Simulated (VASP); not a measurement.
# TiSi (Cmmm) in VASP: a series of runs

The runs below take TiSi through single point, with PBE.

Everything below comes from runs of VASP 6.6.1. Logs are shortened: lines on timing, memory, paths and dates and some standing lists are left out, and cuts for length are marked.

## (1) Starting point

Symmetry: Cmmm, No. 65, orthorhombic system. Conventional cell: a = 3.632 Å, b = 4.235 Å, c = 3.804 Å, α = 90.00°, β = 90.00°, γ = 90.00°. Ti (site symmetry mmm) is surrounded by 8 Si at 2.63 to 2.85 Å and 4 Ti at 2.79 Å. Si (site symmetry mmm) is surrounded by 8 Ti at 2.63 to 2.85 Å and 4 Si at 2.79 Å.

The cell comes from a database or a generator and needn't be the stable form of this composition.

## (2) Single point, PBE

INCAR reads:

```
ADDGRID = F ; ALGO = Normal
EDIFF = 1E-6 ; ENCUT = 460
GGA = PE ; ISIF = 2
ISMEAR = -1 ; LASPH = T
LCHARG = F ; LREAL = F
LWAVE = F ; NELM = 100
PREC = Accurate ; SIGMA = 0.1
```

KPOINTS reads:

```
k-points
0
Gamma
  12 12 9
```

POSCAR reads:

```
TiSi
1.0
    1.8161780000     -2.1176240000      0.0000000000
    1.8161780000      2.1176240000      0.0000000000
    0.0000000000      0.0000000000      3.8039340000
Ti Si
1 1
Direct
    0.4834930000      0.4984350000      0.0139910000
   -0.0019200000      0.0131110000      0.5008130000
```

Potentials or basis: VASP PAW PBE potentials, release 64 (Ti_sv, Si).

Launch:

```console
$ cat potpaw_PBE.64/Ti_sv/POTCAR potpaw_PBE.64/Si/POTCAR > POTCAR
$ mpirun -np 1 vasp_std > vasp.out
```

OUTCAR:

```text
EDIFF = 1E-6
   ENCUT = 460
   GGA = PE
   ISIF = 2
   ISMEAR = -1
   LASPH = T
   LREAL = F
   NELM = 100
   PREC = Accurate

 Found    650 irreducible k-points:

 Following reciprocal coordinates:
            Coordinates               Weight
  0.000000  0.000000  0.000000      1.000000
  0.083333 -0.000000  0.000000      2.000000
 -0.000000  0.083333  0.000000      2.000000
  0.166667 -0.000000  0.000000      2.000000
 -0.000000  0.166667  0.000000      2.000000
  0.250000 -0.000000  0.000000      2.000000
   k-points           NKPTS =    650   k-points in BZ     NKDIM =    650   number of bands    NBANDS=     12
   number of dos      NEDOS =    301   number of ions     NIONS =      2
   total plane-waves  NPLWV =  11200
   dimension x,y,z NGX =    20 NGY =   20 NGZ =   28
   dimension x,y,z NGXF=    40 NGYF=   40 NGZF=   56
   ions per type =               1   1
   NGX,Y,Z   is equivalent  to a cutoff of  11.92, 11.92, 12.24 a.u.
   NGXF,Y,Z  is equivalent  to a cutoff of  23.84, 23.84, 24.47 a.u.
 SYSTEM =  unknown system
   PREC   = accura    normal or accurate (medium, high low for compatibility)
   ISTART =      0    job   : 0-new  1-cont  2-samecut
   ICHARG =      2    charge: 1-file 2-atom 10-const
   ISPIN  =      1    spin polarized calculation?
   LNONCOLLINEAR =      F non collinear calculations
   LSORBIT =      F    spin-orbit coupling
   LASPH  =      T    aspherical Exc in radial PAW
   ENCUT  =  460.0 eV  33.81 Ry    5.81 a.u.   4.88  4.88  6.65*2*pi/ulx,y,z
   NELM   =    100;   NELMIN=  2; NELMDL= -5     # of ELM steps
   EDIFF  = 0.1E-05   stopping-criterion for ELM
   LREAL  =      F    real-space projection
[... 7 lines left out ...]
   TEBEG  =    0.0;   TEEND  =   0.0 temperature during run
   PSTRESS=    0.0 pullay stress
   NELECT =      16.0000    total number of electrons
   NUPDOWN=      -1.0000    fix difference up-down
   EMIN   =  10.00;   EMAX   =-10.00  energy-range for DOS
   EFERMI =   0.00;   METHOD = LEGACY
   ISMEAR =    -1;   SIGMA  =   0.10  broadening in eV -4-tet -1-fermi 0-gaus
   EFERMI_NEDOS =   21; number of points for ismear=-14 and -15
   IALGO  =     38    algorithm
   IMIX   =      4    mixing-type and parameters
     AMIX     =   0.40;   BMIX     =  1.00
     AMIX_MAG =   1.60;   BMIX_MAG =  1.00
  volume/ion in A,a.u.               =      14.63        98.73
  Fermi-wavevector in a.u.,A,eV,Ry     =   1.338725  2.529824 24.384157  1.792185
  Thomas-Fermi vector in A             =   2.467173
   LORBIT       =      0    0 simple, 1 ext, 2 COOP (PROOUT), +10 PAW based schemes
   GGA     = PE    functional components
   LHFCALC =     F    Hartree Fock is set to
   AEXX    =    0.0000 exact exchange contribution
   IVDW    =     0    specifies the selected vdW correction
   LEPSILON=     F    determine dielectric tensor
   LRPA    =     F    only Hartree local field effects (RPA)
 non-spin polarized calculation
  energy-cutoff  :      460.00
  volume of cell :       29.26
 maximum number of plane-waves:       672
   NGX =  9   NGY =  9   NGZ = 13

 number of electron      16.0000003 magnetization

 Free energy of the ion-electron system (eV)
  ---------------------------------------------------
  ext. energy  EPLUGINS =         0.00000000
  ---------------------------------------------------
  free energy    TOTEN  =       -14.31913931 eV

  energy without entropy =      -14.28061354  energy(sigma->0) =      -14.29987643

 E-fermi :  10.1251     XC(G=0): -11.7293

 val. band max:       10.1224928896   @ k =   0.4167  -0.2500   0.3333
 cond. band min:      10.1277722002   @ k =  -0.2500  -0.2500   0.4444
 fundamental gap:      0.0052793106
 Fermi energy:        10.1251498002

 k-point     1 :       0.0000    0.0000    0.0000
  band No.  band energies     occupation
      1     -46.5841      2.00000
      2     -22.9919      2.00000
      3     -22.5817      2.00000
      4     -22.4756      2.00000
      5      -1.5990      2.00000
      6       7.6914      2.00000
      7       8.4804      2.00000
      8       8.9870      1.99998
      9      11.7734      0.00000
     10      12.4538      0.00000
     11      13.0248      0.00000
     12      15.2949      0.00000

 k-point     2 :       0.0833   -0.0000    0.0000
  band No.  band energies     occupation
      1     -46.5794      2.00000
      2     -22.9871      2.00000
      3     -22.6017      2.00000
      4     -22.4912      2.00000
      5      -1.4596      2.00000
      6       7.7944      2.00000
      7       8.3901      2.00000
      8       8.9838      1.99998
      9      11.8997      0.00000
     10      12.4796      0.00000
     11      12.8586      0.00000
     12      14.4896      0.00000

 k-point     3 :      -0.0000    0.0833    0.0000
  band No.  band energies     occupation
      1     -46.5794      2.00000
      2     -22.9871      2.00000
      3     -22.6017      2.00000
      4     -22.4912      2.00000
      5      -1.4596      2.00000
      6       7.7944      2.00000
      7       8.3901      2.00000
      8       8.9838      1.99998
      9      11.8997      0.00000
     10      12.4796      0.00000
     11      12.8586      0.00000
     12      14.4897      0.00000

 k-point     4 :       0.1667   -0.0000    0.0000
  band No.  band energies     occupation
      1     -46.5668      2.00000
      2     -22.9742      2.00000
      3     -22.6834      2.00000
      4     -22.5059      2.00000
      5      -1.0464      2.00000
      6       7.9715      2.00000
      7       8.2231      2.00000
      8       8.8307      2.00000
      9      12.1602      0.00000
     10      12.5093      0.00000
     11      12.6249      0.00000
     12      13.1065      0.00000

 k-point     5 :      -0.0000    0.1667    0.0000
  band No.  band energies     occupation
      1     -46.5668      2.00000
      2     -22.9742      2.00000
      3     -22.6834      2.00000
      4     -22.5059      2.00000
      5      -1.0464      2.00000
      6       7.9715      2.00000
      7       8.2231      2.00000
      8       8.8307      2.00000
      9      12.1602      0.00000
     10      12.5093      0.00000
     11      12.6249      0.00000
     12      13.1066      0.00000

 k-point     6 :       0.2500   -0.0000    0.0000
  band No.  band energies     occupation
      1     -46.5494      2.00000
      2     -22.9564      2.00000
      3     -22.8145      2.00000
      4     -22.5045      2.00000
      5      -0.3736      2.00000
      6       7.6755      2.00000
      7       7.8761      2.00000
      8       8.7115      2.00000
      9      12.1447      0.00000
     10      12.3191      0.00000
     11      12.4964      0.00000
     12      13.1943      0.00000

 [... further k-points ...]
[... 5 lines left out ...]
  --------------------------------------------------------------------------------------
  -------------------------------------------------------------------------------------
  Total        0.0927764     -0.0690982      0.0996443     -0.0002265     -0.0001770     -0.0769234
  in kB        5.0801633     -3.7836174      5.4562309     -0.0124046     -0.0096899     -4.2121026
  external PRESSURE =       2.2509256 kB  Pullay stress =       0.0000000 kB

 VOLUME and BASIS-vectors are now :
 -----------------------------------------------------------------------------
  energy-cutoff  :      460.00
  volume of cell :       29.26
      direct lattice vectors                 reciprocal lattice vectors
     1.816178000 -2.117624000  0.000000000     0.275303412 -0.236113682  0.000000000
     1.816178000  2.117624000  0.000000000     0.275303412  0.236113682  0.000000000
     0.000000000  0.000000000  3.803934000     0.000000000  0.000000000  0.262885739

 POSITION                                       TOTAL-FORCE (eV/Angst)
 -----------------------------------------------------------------------------------
      1.78336      0.03164      0.05322         0.329283      0.000183     -0.408912
      1.83650     -2.08579      1.90506        -0.329283     -0.000183      0.408912
 -----------------------------------------------------------------------------------
    total drift:                                0.000018      0.000044      0.000319

  FREE ENERGIE OF THE ION-ELECTRON SYSTEM (eV)
  ---------------------------------------------------
  free  energy   TOTEN  =       -14.3191393091 eV

  energy  without entropy=      -14.2806135440  energy(sigma->0) =      -14.29987643
```

It took 58 s on 1 thread of Intel Xeon 6975P-C (Granite Rapids), shared host; peak memory 0.31 GiB.

These settings aren't checked as converged: the numbers below hold their error.

Results:

```
Free energy            : -14.3191 eV
Pressure               : 0.2 GPa
Largest force          : 0.525 eV/Å
Band gap on the k mesh : none (metal or under the smearing width)
```

## (3) Single point, PBE

INCAR: that of step 2 with these lines changed.

```diff
@@ -6,2 +6,2 @@
 LWAVE = F ; NELM = 100
-PREC = Accurate ; SIGMA = 0.1
+PREC = Accurate ; SIGMA = 0.05
```

KPOINTS is that of step 2.

POSCAR reads:

```
TiSi
1.0
    1.8161780000     -2.1176240000      0.0000000000
    1.8161780000      2.1176240000      0.0000000000
    0.0000000000      0.0000000000      3.8039340000
Ti Si
1 1
Direct
    0.5000000000      0.5000000000      0.0000000000
    0.0000000000      0.0000000000      0.5000000000
```

Potentials or basis: VASP PAW PBE potentials, release 64 (Ti_sv, Si).

Launch:

```console
$ cat potpaw_PBE.64/Ti_sv/POTCAR potpaw_PBE.64/Si/POTCAR > POTCAR
$ mpirun -np 1 vasp_std > vasp.out
```

Run time: 20 s. Hardware: 1 thread of Intel Xeon 6975P-C (Granite Rapids), shared host; peak memory 0.18 GiB.

The run converged, but some of its settings lie outside the range that counts as converged, so its numbers aren't taken as properties of the crystal.

Results:

* Free energy: -14.3236 eV
* Pressure: -0.2 GPa
* Band gap on the k mesh: none (metal or under the smearing width)

## (4) For comparison

An earlier run on the cell as given: functional PBEsol; potentials or basis VASP PAW PBE potentials, release 64 (Ti_sv, Si); cutoff 520 eV; k mesh 10 × 10 × 7; occupations fermi-dirac, width 0.05 eV; no spin polarisation.

- Pressure: -4.3 GPa
- Band gap on the k mesh: none (metal or under the smearing width)
